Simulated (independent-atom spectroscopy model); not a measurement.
Simulated microprobe data: single-scattering Monte Carlo (8000 tracks, Dirac elastic cross sections, Joy-Luo stopping), k-ratios against notional pure-element standards, absorption on the way out, no fluorescence or Coster-Kronig feeding. H to Be give no line.

Question: At 20 keV and take-off angle 52.5° a compound of density 6.331 g/cm³ gives the k-ratios Ta Lα 0.477, Pd Lα 0.113, S Kα 0.212. It holds only these elements. What is its simplest formula?

Answer: The composition follows by iterating the matrix correction: Ta₂PdS₆, with mass fractions Ta 54.8 %, Pd 16.1 %, S 29.1 %. The matrix corrections, mass fraction over k-ratio, are Ta 1.15, Pd 1.43, S 1.37; the escaping fractions of the generated X-rays are Ta 0.96, Pd 0.60, S 0.56.

Run: 0.75 s of CPU time on 1 thread of Intel(R) Xeon(R) Processor @ 2.60GHz (shared host), peak memory 0.87 GiB. The time includes the standards where they had not yet been cached.
